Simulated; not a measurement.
A plane-wave DFT run (scalar-relativistic PAW potentials unless the input names others): input and command.

```yaml
crystal:
  lattice:
    - [0.0, 2.4096292035, 2.4096292035]
    - [2.4096292035, 0.0, 2.4096292035]
    - [2.4096292035, 2.4096292035, 0.0]
  atoms:
    - { symbol: Sn, position: [0.0, 0.0, 0.0] }
kpoints:
  mp_grid: { grid: [16, 16, 16] }
hamiltonian:
  xc: pbe
scf:
  occupations: { method: gaussian, width: 0.1 }
  mixing: { preconditioner: kerker }
output:
  forces: true
  eigenvalues: true
  stress: true
accuracy: high
```

```bash
dft run input.yaml --threads 1 --pin off --max-ram 2560MiB --backend cpu --events-out ev --progress --plain --runs-dir out
```

Abridged log:
```
Pseudopotentials: kind: paw
Pseudopotential: Sn, paw, valence charge 14, recommended cutoff 420 eV (normal)
Functional definition: PBE
Crystal: 1 atom, lattice volume = 27.982 Å³
Basis set: ecut = 420 eV, 537 PW (Γ), exchange–correlation on 54×54×54 points (8 copies of the dense FFT grid, shifted against one another)
Bands: 11, of which v1, the nominal top of the filled ones, is band 7 counted from 1 (6 counted from 0)
Symmetry: 48 space group operations
Space group: Fm-3m (ITA 225), of the structure as read, at distance tolerance 3.0e-5 Å
k-points: 145 of 4096
Initial density: superposition of atomic densities (neutral atoms: chi_scale 0, normalization atom), corrected by the library's trained network
Initial wavefunctions: pseudopotential atomic-orbital guess
Functional: x = pbe(κ = 0.804, μ = 0.21951497), c = pbe(β = 0.06672455)
SCF iter   1: F=—  HF=-6024.152392 eV  |F-HF|=—  |Δ(HF+E_count)|=         —  Δρ=7.34e-4  dr2=1.67e-4  ethr=1.77e-3  ⟨swp⟩=5.0  Hψ=9350  notcnv=0
SCF iter   2: F=—  HF=-6024.151953 eV  |F-HF|=—  |Δ(HF+E_count)|=   4.39e-4  Δρ=5.01e-4  dr2=6.63e-5  ethr=1.19e-6  ⟨swp⟩=2.1  Hψ=3633  notcnv=0
SCF iter   3: F=—  HF=-6024.151969 eV  |F-HF|=—  |Δ(HF+E_count)|=   1.53e-5  Δρ=2.41e-4  dr2=2.14e-5  ethr=4.74e-7  ⟨swp⟩=1.0  Hψ=1560  notcnv=0
SCF iter   4: F=—  HF=-6024.151971 eV  |F-HF|=—  |Δ(HF+E_count)|=   1.95e-6  Δρ=7.49e-5  dr2=1.71e-6  ethr=1.53e-7  ⟨swp⟩=1.0  Hψ=1560  notcnv=0
SCF iter   5: F=-6024.151970 eV  HF=-6024.151970 eV  |F-HF|=5.30e-8  |Δ(HF+E_count)|=   9.07e-8  Δρ=1.54e-5  dr2=6.05e-8  ethr=1.22e-8  ⟨swp⟩=2.3  Hψ=2436  notcnv=0
SCF iter   6: F=-6024.151970 eV  HF=-6024.151970 eV  |F-HF|=2.36e-10  |Δ(HF+E_count)|=   6.49e-8  Δρ=2.31e-6  dr2=1.68e-9  ethr=4.32e-10  ⟨swp⟩=3.3  Hψ=5964  notcnv=0
SCF iter   7: F=—  HF=-6024.151970 eV  |F-HF|=—  |Δ(HF+E_count)|=  4.60e-10  Δρ=6.31e-7  dr2=1.31e-10  ethr=1.20e-11  ⟨swp⟩=2.0  Hψ=1841  notcnv=0
SCF iter   8: F=-6024.151970 eV  HF=-6024.151970 eV  |F-HF|=5.46e-12  |Δ(HF+E_count)|=  2.00e-11  Δρ=1.45e-7  dr2=8.16e-12  ethr=1.00e-12  ⟨swp⟩=5.9  Hψ=5994  notcnv=0
SCF 1 converged in 8 iterations: F = -6024.151970 eV  dr2 = 8.16e-12
SCF converged after 8 iterations
Free energy (F): -6024.151970 eV
Harris-Foulkes:  -6024.151970 eV  (|F-HF|=5.46e-12)
Internal energy: -6024.148265 eV  (E = F + TS)
E sigma→0 (E₀):  -6024.150118 eV
Entropy (-TS):   -0.003705 eV (-3.705 meV/atom)
Fermi energy:    10.536684 eV
--- Forces (eV/Å), atoms counted from 1 ---
  atom   1  Sn     0.00000000     0.00000000     0.00000000
--- Stress (GPa, compression-positive) ---
        0.022634       0.000000       0.000000
        0.000000       0.022634       0.000000
        0.000000       0.000000       0.022634
  P = ⅓ Tr σ = 0.0226 GPa (0.226 kbar)
```

Apart from outputs, empty bands and the relaxation, which only the reference makes, the input differs from a reference run on usual settings in scf.mixing.preconditioner: not typed → "kerker"; accuracy: not typed → "high"; basis.ecutwfc: 420 → not typed. The reference, at the same geometry, ended its own course with pressure 0.02 GPa, largest force 0.000 eV/Å, no gap on the mesh. This run converged in 8 SCF iterations with an energy at zero smearing within 0.01 meV/atom of the reference's, pressure 0.02 GPa, largest force 0.000 eV/Å, no gap on the mesh.

Time: 2.3 s on 1 thread of Arm Neoverse V2 (shared host), peak memory 0.32 GiB.